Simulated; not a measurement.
SiC with Fe replacing Si: a ladder of calculations

Cell of run 1: a supercell of SiC (wurtzite type, P6_3mc) built from an entry of the Crystallography Open Database (COD), with the ions relaxed around the defect (PBE).

```
Fe Si C
1.0
     6.15200    0.00000    0.00000
    -4.61400    7.99168    0.00000
     0.00000    0.00000   10.09600
Fe Si C
1 23 24
Direct
  0.16707 0.22339 0.00441
  0.16664 0.22220 0.50148
  0.16708 0.55441 0.00167
  0.16638 0.55570 0.50243
  0.16866 0.89086 0.00176
  0.16690 0.88868 0.50256
  0.66620 0.22175 0.00192
  0.66658 0.22207 0.50271
  0.66602 0.55595 0.00139
  0.66752 0.55598 0.50237
  0.66580 0.88900 0.00140
  0.66586 0.88831 0.50261
  0.33284 0.11146 0.25286
  0.33391 0.11098 0.75272
  0.33284 0.44358 0.25261
  0.33415 0.44540 0.75271
  0.33305 0.77751 0.25157
  0.33257 0.77726 0.75362
  0.83422 0.11127 0.25271
  0.83220 0.11060 0.75273
  0.83296 0.44394 0.25137
  0.83334 0.44426 0.75276
  0.83359 0.77802 0.25147
  0.83357 0.77761 0.75301
  0.16658 0.22208 0.20156
  0.16662 0.22231 0.68943
  0.16661 0.55524 0.19018
  0.16570 0.55569 0.68946
  0.16711 0.88910 0.19023
  0.16615 0.88821 0.68966
  0.66630 0.22173 0.19041
  0.66742 0.22312 0.68924
  0.66683 0.55577 0.18999
  0.66812 0.55579 0.68946
  0.66620 0.88869 0.19002
  0.66573 0.88760 0.68982
  0.33429 0.11025 0.44137
  0.34011 0.10648 0.93656
  0.33481 0.44623 0.44132
  0.34339 0.45698 0.93593
  0.33292 0.77749 0.43974
  0.32985 0.77582 0.94104
  0.83090 0.11000 0.44135
  0.81811 0.10510 0.93658
  0.83319 0.44428 0.43942
  0.83329 0.44451 0.94024
  0.83377 0.77810 0.43966
  0.83607 0.77925 0.94043
```

Atom numbers follow the list; atoms alike are taken as one site, whose name carries the number of the first.

All runs are DFT with the program (plane waves and PAW, scalar-relativistic unless spin–orbit coupling is named, Γ-centred meshes, Fermi–Dirac smearing where given) in this cell, at cell charge -1. Start moments of run 1 as typed (μB): 5 on each Fe, none on the rest.

Run 1: PBE, with a start moment, atoms relaxed; 420 eV, 4×3×2 k-points, smearing 0.01 eV.
Run 2: r2SCAN, with a start moment, at the relaxed atoms; 500 eV, 4×3×2 k-points, smearing 0.01 eV.
Run 3: PBE+U, with a start moment, at the relaxed atoms; 420 eV, 4×3×2 k-points, smearing 0.01 eV (U = 4.0 eV on Fe d).

```tsv
run	Fe V_zz (η)	C38 V_zz (η)	C44 V_zz (η)	absolute moment (μB)
1	-3.76 (0.98)	-0.44 (0.57)	-0.45 (0.53)	4.5
2	0.53 (0.09)	-0.86 (0.48)	-0.88 (0.36)	5.0
3	?	?	?	?
```

V_zz in 10²¹ V/m²; 3 of the 48 sets of like atoms are followed.

(1) Estimate the row of run 3.

Answers

(1) Fe: 0.87 (0.10); C38: -0.73 (0.56); C44: -0.76 (0.40); absolute moment (μB): 5.0. It lies nearest to run 2, from whose tensors on these sites it differs by 0.36 at most (largest principal value of the difference, on Fe). Taken one at a time, the Hubbard term moves the tensors on these sites by up to 4.15 (largest principal value of the change, on Fe), the functional (r2SCAN with its higher cutoff) by 3.93 (Fe). Without a gap such differences can lie within the error of the k-mesh, so this order isn't firm. On some sites the largest principal value moves to another axis from run to run, and the sign of V_zz can flip with it.

The defect repeats with the cell of 48 atoms, so it feels its images: sites between two images don't show the values beside a lone defect, and zeros or small values of η there can come from the images' arrangement. C carries a gradient in the pure host already, so the values there aren't the defect's effect alone. A uniform background compensates the cell's charge. With these PAW files V_zz is typically within 2 to 3 % of all-electron values, but misses above 10 % occur on Fe. In run 2 the program didn't check the stability of the electronic state in full, so a lower one may lie near. In runs 2, 3 the gap is small for the k-mesh or the smearing, and small gradients can still move by 0.1 × 10²¹ V/m² or more. In run 1 the defect cell has no gap above 0.1 eV, so the values hang on the smearing and the k-mesh.

Time and hardware: 3 timed runs behind this (inputs of 48 atoms) needed 2.8 to 7.1 min of wall time each, on 4 threads of Arm Neoverse V2. Launch command: `dft run input.yaml --threads 4 --pin off --max-ram 8192MiB --backend cpu --events-out ev --progress --plain --runs-dir out`. The machines were shared with other jobs. The program was a development build.
